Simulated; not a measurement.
# CsH: strain energy, fitted

CsH, Fm-3m, a = 6.102 Å. The program: LDA, PAW, 420 eV, Γ-centred 6×6×6 mesh on 4 atoms, Gaussian smearing 0.02 eV; no spin polarisation. Series: biaxial strain in the a-b plane, c and atoms relaxed; x is the strain in per cent. The axes a, b, c are those of the computed cell (4.315, 4.315, 6.102 Å), along [1 1 0], [-1 1 0], [0 0 1] of the cell named above. y is the free energy over the unstrained cell, V0 = 28.404 Å³/atom.

| x (%) | y (meV/atom) |
| --- | --- |
| -6.0 | ? |
| -4.0 | 10.81 |
| -2.0 | 2.41 |
| 0.0 | 0.00 |
| 2.0 | 2.47 |
| 4.0 | 8.91 |
| 6.0 | 18.52 |

**Question.** Fit y = c2 x² + c3 x³ to the other rows, turn c2 into a modulus, and predict the missing energy.

**Answer.** Least squares on the rows shown. y = 0.61215 x² − 0.016023 x³. In eV per unit strain² c2 is 6.121; M is the biaxial modulus (E = M V0 ε²): 6.121 × 160.2 / (28.404) = 35 GPa. The unstrained cell keeps some stress along the strain, worth a slope of 0.10 meV/atom per %, which the form leaves out. At x = -6.0 the fit asked for gives 25.50 meV/atom. The run gave 26.46 meV/atom, so the fit is 0.96 meV/atom too low, 3.6 % of the span of the series, against an rms of 0.12 meV/atom on the fitted rows. The row lies outside the fitted range. With a term in x⁴ added, a fit to the same known rows predicts 24.89 meV/atom, further off still.

Cost: 7 runs of about 2 core-minutes in all, on Arm Neoverse V2 (shared hosts).